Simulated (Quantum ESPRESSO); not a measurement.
Here is a Quantum ESPRESSO 7.5 calculation.

File pw.in:

```
&CONTROL
  calculation = 'scf'
  prefix = 'pwscf'
  outdir = './tmp'
  pseudo_dir = './pseudo'
  tprnfor = .true.
  tstress = .true.
  disk_io = 'low'
/
&SYSTEM
  ibrav = 0
  celldm(1) = 8
  nat = 12
  ntyp = 2
  ecutwfc = 84
  nbnd = 62
  input_dft = 'vdw-df2-b86r'
  occupations = 'smearing'
  smearing = 'fd'
  degauss = 0.00367493
/
&ELECTRONS
  conv_thr = 2.4d-09
  electron_maxstep = 120
  mixing_beta = 0.5
/
ATOMIC_SPECIES
Zr    91.2240 Zr.upf
O     15.9990 O.upf
CELL_PARAMETERS alat
  1.2162041122326   0.0000000000000   0.0000000000000
  0.0000000000000   1.2288652772676   0.0000000000000
 -0.2002547035835   0.0000000000000   1.2413513484057
ATOMIC_POSITIONS crystal
Zr     0.2762000000    0.4603000000    0.7090000000
Zr     0.7238000000    0.9603000000    0.7910000000
Zr     0.7238000000    0.5397000000    0.2910000000
Zr     0.2762000000    0.0397000000    0.2090000000
O      0.0694000000    0.1685000000    0.8463000000
O      0.9306000000    0.6685000000    0.6537000000
O      0.9306000000    0.8315000000    0.1537000000
O      0.0694000000    0.3315000000    0.3463000000
O      0.4490000000    0.7441000000    0.9792000000
O      0.5510000000    0.2441000000    0.5208000000
O      0.5510000000    0.2559000000    0.0208000000
O      0.4490000000    0.7559000000    0.4792000000
K_POINTS automatic
4 4 4 0 0 0
```

Contents of pp_density.in:

```
&INPUTPP
  prefix = 'pwscf'
  outdir = './tmp'
  filplot = 'density.dat'
  plot_num = 0
/
&PLOT
  nfile = 1
  filepp(1) = 'density.dat'
  iflag = 3
  output_format = 6
  fileout = 'density.cube'
/
```

pp_potential.in

```
&INPUTPP
  prefix = 'pwscf'
  outdir = './tmp'
  filplot = 'potential.dat'
  plot_num = 11
/
&PLOT
  nfile = 1
  filepp(1) = 'potential.dat'
  iflag = 3
  output_format = 6
  fileout = 'potential.cube'
/
```

The input pp_elf.in:

```
&INPUTPP
  prefix = 'pwscf'
  outdir = './tmp'
  filplot = 'elf.dat'
  plot_num = 8
/
&PLOT
  nfile = 1
  filepp(1) = 'elf.dat'
  iflag = 3
  output_format = 6
  fileout = 'elf.cube'
/
```

bands.in

```
&CONTROL
  calculation = 'bands'
  prefix = 'pwscf'
  outdir = './tmp'
  pseudo_dir = './pseudo'
  disk_io = 'low'
  verbosity = 'high'
/
&SYSTEM
  ibrav = 0
  celldm(1) = 8
  nat = 12
  ntyp = 2
  ecutwfc = 84
  nbnd = 62
  input_dft = 'vdw-df2-b86r'
  occupations = 'smearing'
  smearing = 'fd'
  degauss = 0.00367493
/
&ELECTRONS
  conv_thr = 1d-08
  electron_maxstep = 120
  mixing_beta = 0.5
  diago_full_acc = .true.
  startingwfc = 'random'
/
ATOMIC_SPECIES
Zr    91.2240 Zr.upf
O     15.9990 O.upf
CELL_PARAMETERS alat
  1.2162041122326   0.0000000000000   0.0000000000000
  0.0000000000000   1.2288652772676   0.0000000000000
 -0.2002547035835   0.0000000000000   1.2413513484057
ATOMIC_POSITIONS crystal
Zr     0.2762000000    0.4603000000    0.7090000000
Zr     0.7238000000    0.9603000000    0.7910000000
Zr     0.7238000000    0.5397000000    0.2910000000
Zr     0.2762000000    0.0397000000    0.2090000000
O      0.0694000000    0.1685000000    0.8463000000
O      0.9306000000    0.6685000000    0.6537000000
O      0.9306000000    0.8315000000    0.1537000000
O      0.0694000000    0.3315000000    0.3463000000
O      0.4490000000    0.7441000000    0.9792000000
O      0.5510000000    0.2441000000    0.5208000000
O      0.5510000000    0.2559000000    0.0208000000
O      0.4490000000    0.7559000000    0.4792000000
K_POINTS crystal
60
 0.0000000000  0.0000000000  0.0000000000 1
 0.0000000000  0.0000000000  0.0833333333 1
 0.0000000000  0.0000000000  0.1666666667 1
 0.0000000000  0.0000000000  0.2500000000 1
 0.0000000000  0.0000000000  0.3333333333 1
 0.0000000000  0.0000000000  0.4166666667 1
 0.0000000000  0.0000000000  0.5000000000 1
-0.0867972206  0.0000000000  0.5142916403 1
-0.1735944412  0.0000000000  0.5285832806 1
-0.2603916618  0.0000000000  0.5428749209 1
-0.3471888824  0.0000000000  0.5571665611 1
-0.4339861030  0.0000000000  0.5714582014 1
-0.5000000000  0.0000000000  0.5000000000 1
-0.5000000000  0.0833333333  0.5000000000 1
-0.5000000000  0.1666666667  0.5000000000 1
-0.5000000000  0.2500000000  0.5000000000 1
-0.5000000000  0.3333333333  0.5000000000 1
-0.5000000000  0.4166666667  0.5000000000 1
-0.5000000000  0.5000000000  0.5000000000 1
-0.5660138970  0.5000000000  0.4285417986 1
-0.5528111176  0.5000000000  0.3428334389 1
-0.5396083382  0.5000000000  0.2571250791 1
-0.5264055588  0.5000000000  0.1714167194 1
-0.5132027794  0.5000000000  0.0857083597 1
-0.5000000000  0.5000000000  0.0000000000 1
-0.5000000000  0.4285714286  0.0000000000 1
-0.5000000000  0.3571428571  0.0000000000 1
-0.5000000000  0.2857142857  0.0000000000 1
-0.5000000000  0.2142857143  0.0000000000 1
-0.5000000000  0.1428571429  0.0000000000 1
-0.5000000000  0.0714285714  0.0000000000 1
-0.5000000000  0.0000000000  0.0000000000 1
-0.5110023162  0.0000000000  0.0714236331 1
-0.5220046323  0.0000000000  0.1428472662 1
-0.5330069485  0.0000000000  0.2142708993 1
-0.5440092647  0.0000000000  0.2856945324 1
-0.5550115808  0.0000000000  0.3571181655 1
-0.5660138970  0.0000000000  0.4285417986 1
-0.4339861030  0.5000000000  0.5714582014 1
-0.3616550858  0.5000000000  0.5595485012 1
-0.2893240687  0.5000000000  0.5476388009 1
-0.2169930515  0.5000000000  0.5357291007 1
-0.1446620343  0.5000000000  0.5238194005 1
-0.0723310172  0.5000000000  0.5119097002 1
 0.0000000000  0.5000000000  0.5000000000 1
 0.0000000000  0.5000000000  0.4285714286 1
 0.0000000000  0.5000000000  0.3571428571 1
 0.0000000000  0.5000000000  0.2857142857 1
 0.0000000000  0.5000000000  0.2142857143 1
 0.0000000000  0.5000000000  0.1428571429 1
 0.0000000000  0.5000000000  0.0714285714 1
 0.0000000000  0.5000000000  0.0000000000 1
 0.0000000000  0.0000000000  0.5000000000 1
 0.0000000000  0.0714285714  0.5000000000 1
 0.0000000000  0.1428571429  0.5000000000 1
 0.0000000000  0.2142857143  0.5000000000 1
 0.0000000000  0.2857142857  0.5000000000 1
 0.0000000000  0.3571428571  0.5000000000 1
 0.0000000000  0.4285714286  0.5000000000 1
 0.0000000000  0.5000000000  0.5000000000 1
```

Potentials or basis: PseudoDojo 0.4.1 SR PBE standard.

The run is started by

```sh
$ OMP_NUM_THREADS=1 pw.x -in pw.in > pw.out
$ OMP_NUM_THREADS=1 pp.x -in pp_density.in > pp_density.out
$ OMP_NUM_THREADS=1 pp.x -in pp_potential.in > pp_potential.out
$ OMP_NUM_THREADS=1 pp.x -in pp_elf.in > pp_elf.out
$ OMP_NUM_THREADS=1 pw.x -in bands.in > bands.out
```

**Question.** Predict the pressure.

**Answer.** 2.1 GPa.

**Question.** What does it give for the band gap along the path?

**Answer.** 3.64 eV, indirect (least direct gap 3.69 eV).

**Question.** Estimate the largest force.

**Answer.** 0.143 eV/Å.

**Question.** Estimate the band gap on the k mesh.

**Answer.** 3.64 eV, indirect (least direct gap 3.72 eV).

Forces in eV/Å, atoms in the order of the input:
```
Zr   0.038 -0.095  0.100
Zr  -0.038 -0.095 -0.100
Zr  -0.038  0.095 -0.100
Zr   0.038  0.095  0.100
O   -0.039  0.007 -0.077
O    0.039  0.007  0.077
O    0.039 -0.007  0.077
O   -0.039 -0.007 -0.077
O   -0.042 -0.107 -0.020
O    0.042 -0.107  0.020
O    0.042  0.107  0.020
O   -0.042  0.107 -0.020
```

Caveat: the potentials were made for another functional, which shifts forces and pressure; some levels on the path didn't converge.

**What was measured.**

From “The Role of Oxygen Vacancies in Phase Transition and the Optical Absorption Properties within Nanocrystalline ZrO2”, 2024, pmc:11173411, for a bulk crystal of ZrO2: band gap 5.83 eV (direct).

Measured gap of ZrO2: 5.83 eV (direct; quoted in “The Role of Oxygen Vacancies in Phase Transition and the Optical Absorption Properties within Nanocrystalline ZrO2”, 2024, pmc:11173411). This calculation gives 3.64 eV (-2.19 eV). Spin-orbit coupling on Zr is left out. The value is that of rev-vdW-DF2, without temperature or zero-point motion.

Time and hardware: the rev-vdW-DF2 band structure behind this (12 atoms in its input) took 37 min (wall time) on one thread of Arm Neoverse V1. The host was shared with other jobs.
